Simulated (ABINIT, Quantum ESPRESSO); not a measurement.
This is a calculation of TiMo for Quantum ESPRESSO 7.5. Atoms were shifted at random by some hundredths of an Å from the given cell, which wasn't relaxed again for these runs. The cell comes from a database or a generator and needn't be the stable form of this composition.

Contents of pw.in:

```
&CONTROL
  calculation = 'scf'
  prefix = 'pwscf'
  outdir = './tmp'
  pseudo_dir = './pseudo'
  tprnfor = .true.
  tstress = .true.
  disk_io = 'nowf'
/
&SYSTEM
  ibrav = 0
  nat = 2
  ntyp = 2
  ecutwfc = 45
  ecutrho = 360
  nbnd = 20
  occupations = 'smearing'
  smearing = 'fd'
  degauss = 0.00367493
/
&ELECTRONS
  conv_thr = 4d-10
  electron_maxstep = 120
  mixing_beta = 0.5
/
ATOMIC_SPECIES
Mo    95.9500 mo_pbesol_v1.uspp.F.UPF
Ti    47.8670 ti_pbesol_v1.4.uspp.F.UPF
CELL_PARAMETERS angstrom
   1.5935720000   -2.3604228448    0.0000000000
   1.5935720000    2.3604228448    0.0000000000
   0.0000000000    0.0000000000    4.2507215034
ATOMIC_POSITIONS crystal
Mo     0.0084200000    0.0048070000    0.0056310000
Ti     0.5007300000    0.4916300000    0.4988790000
K_POINTS automatic
10 10 6 0 0 0
```

Potentials or basis: GBRV 1.5 PBEsol.

Run with:

```bash
$ OMP_NUM_THREADS=1 mpirun -n 2 pw.x -nk 2 -in pw.in > pw.out
```

Task: Translate it to ABINIT 10.8.3 (patched build). Potentials or basis there: PseudoDojo NC SR PBEsol v0.4.1 standard, cutoff 1143 eV.

Result: As run (cutoffs and basis follow the program's own potentials, and thresholds, step limits or extra output files can differ):

File run.abi:

```
# Pseudopotentials
pp_dirpath "./"
pseudos "Mo.upf, Ti.upf"

# Structure
acell 5.3819279683 5.3819279683 8.0326994735
rprim
     0.5595419815    -0.8288020095     0.0000000000
     0.5595419815     0.8288020095     0.0000000000
     0.0000000000     0.0000000000     1.0000000000
ntypat 2
znucl 42 22
natom 2
typat 1 2
xred
     0.0084200000     0.0048070000     0.0056310000
     0.5007300000     0.4916300000     0.4988790000
chkprim 0
chksymtnons 0
tolsym 1.0e-6

# Plane-wave basis
ecut 42.0

# k points
kptopt 1
ngkpt 10 10 6
nshiftk 1
shiftk 0.0 0.0 0.0

# Exchange and correlation
ixc -116133

# Bands and occupations
nband 17
occopt 3
tsmear 0.00183747

# SCF cycle
nstep 100
tolvrs 1.0e-10

# Output
iomode 3
prtwf 0
prtden 0
prteig 0
prtebands 0
```

Potentials or basis: PseudoDojo NC SR PBEsol v0.4.1 standard.

Command:

```sh
$ abinit run.abi > log 2>&1
```

Both were run:

|  | Quantum ESPRESSO | ABINIT |
| --- | --- | --- |
| Pressure | -6.9 GPa | -6.4 GPa |
| Largest force | 0.249 eV/Å | 0.250 eV/Å |

Pressure is positive in compression.

Wall times with 2 atoms in the input: PBEsol single point in Quantum ESPRESSO, 76 s on 2 MPI ranks of Arm Neoverse V2. The hosts were shared with other jobs.
